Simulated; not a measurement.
## CaO: Cr on a Ca site

Theory: DFT PBE, scalar-relativistic, plane waves, PAW. (420 eV cutoff, 2×2×2 k-mesh, shifted by half a step, Gaussian smearing of 0.01 eV, collinear spin)

Host crystal, relaxed:

```
Ca O
1.0
     0.00000    2.41539    2.41539
     2.41539    0.00000    2.41539
     2.41539    2.41539    0.00000
Ca O
1 1
Cartesian
  0.0000 0.0000 0.0000
  2.4154 2.4154 2.4154
```

Supercell of 32 atoms, rows in host cell vectors: 1 -3 1; -3 1 1; 1 1 -3. Atoms relax at the host's cell, keeping the symmetry that the supercell leaves at the site. The cell is small, so energies carry finite-size errors of tenths of an eV. The host's Kohn–Sham gap is 3.66 eV. Atoms are taken from and returned to the elements' standard states. Charged cells are corrected for image charges with the computed static dielectric tensor (mean 16.7) and aligned with the host's potential at far atoms (alignment terms reach 0.18 eV; the program doubts the alignment in some charges, where it is up to 0.18 eV). No band-filling term is added, and the Fermi level counts from the host's valence band top.

Defect: Cr on a Ca site set at (0.000, 0.000, 0.000) of the host cell. Before relaxation its nearest neighbours are 6 O at 2.42 Å.

```json
{"charge": "+1", "E_f at the valence band top (eV)": "1.48", "over the neutral state (eV)": "-2.79", "moment (μB)": "3.00", "largest move (Å)": "0.25", "atoms near the site": "6 O at 2.17 Å"}
{"charge": "0", "E_f at the valence band top (eV)": "4.27", "over the neutral state (eV)": "0.00", "moment (μB)": "4.00", "largest move (Å)": "0.06", "atoms near the site": "6 O at 2.35 Å"}
{"charge": "-1", "E_f at the valence band top (eV)": "7.60", "over the neutral state (eV)": "3.33", "moment (μB)": "5.00", "largest move (Å)": "0.07", "atoms near the site": "6 O at 2.49 Å"}
```

Among the charges computed the stable one is +1 at the valence band top, changing to 0 at 2.79 eV, changing to -1 at 3.33 eV. In charge 0 the cell has partly filled bands: a level of the defect may be part filled, the carrier may sit in the host's bands, or levels may cross between the k points, so transitions that involve it are doubtful.

Timing: 7 of the runs behind this needed 3.3 to 62 s of wall time each (median 39 s), on 1 to 4 threads of Arm Neoverse V2 (where recorded). Of these: PBE single point, 3.3 s on 4 threads; PBE relaxation (3 runs), 49 to 62 s each on 4 threads. Launch command of the longest: `dft run input.yaml --threads 4 --pin off --max-ram 6144MiB --backend cpu --events-out ev --progress --plain --runs-dir out`. This isn't a like-for-like benchmark. Some machines were shared, so the times are rough. The program was a development build.
